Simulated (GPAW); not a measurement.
SnAu (Yuanjiangite):

```xyz
4
Lattice="4.3140 0.0000 0.0000 -2.1570 3.7360 0.0000 0.0000 0.0000 5.5120" Properties=species:S:1:pos:R:3 pbc="T T T"
Au    0.0000    0.0000    2.7560
Au    0.0000    0.0000    0.0000
Sn    2.1570    1.2453    4.1340
Sn    0.0000    2.4907    1.3780
```

| Item | Value |
| --- | --- |
| Program | GPAW 26.7.0 |
| Task | relaxation of cell and atoms |
| Functional | r2SCAN |
| Dispersion | D4 |
| Potentials or basis | GPAW PAW data sets (gpaw-data 1.2.1) |
| Cutoff | 600 eV |
| Basis | pw |
| k mesh | 5 × 5 × 3 |
| Occupations | fermi-dirac, width 0.05 eV |
| Spin | no spin polarisation |

At the start: pressure 3.2 GPa; volume 22.21 Å³/atom.

**Question.** How do energy, volume and symmetry change on relaxing?

**Answer.** Over 13 steps the energy falls by 7.4 meV/atom and the volume is 22.98 Å³/atom (+3.5 %); space group P6_3/mmc (No. 194, to 0.05 Å).

The path:
```
step  energy change (eV)  largest force (eV/Å)  pressure (GPa)  volume (Å³)
   1              0.0000                0.0000            3.20        88.84
   2             -0.0059                0.0002            2.84        89.13
   3             -0.0153                0.0003            2.17        89.70
   4             -0.0243                0.0005            1.30        90.47
   5             -0.0294                0.0005            0.33        91.37
   6             -0.0287                0.0001           -0.63        92.32
   7             -0.0287                0.0001           -0.61        92.30
   8             -0.0288                0.0001           -0.58        92.27
   9             -0.0290                0.0001           -0.54        92.23
  10             -0.0292                0.0000           -0.48        92.17
  11             -0.0294                0.0000           -0.41        92.10
  12             -0.0295                0.0000           -0.33        92.02
  13             -0.0297                0.0001           -0.24        91.93
```

Final structure:
```yaml
crystal:
  lattice:
    - [4.35868, 0.00000, 0.00000]
    - [-2.17934, 3.77473, 0.00000]
    - [0.00000, 0.00000, 5.58737]
  atoms:
    - { symbol: Au, position: [0.00000, 0.00000, 0.50000] }
    - { symbol: Au, position: [0.00000, 0.00000, 0.00000] }
    - { symbol: Sn, position: [0.66667, 0.33333, 0.75000] }
    - { symbol: Sn, position: [0.33333, 0.66667, 0.25000] }
```

Caveat: the k mesh is coarse (spacing up to 0.38 Å⁻¹), so the values aren't converged; with these Cu and Au data sets, volumes or pressures lay over 1.5 % or 2 GPa off other programs in two to four cells of ten; the real-space grid changes only in steps as the cell moves; the PAW data sets were made with another functional, which shifts forces and pressure a little; pairwise dispersion overbinds metals, which lowers pressure and volume.

Run time: the r2SCAN+D4 cell relaxation behind this (4 atoms in its input) took 17 min (wall time) on one thread of Arm Neoverse V2. The host was shared with other jobs.
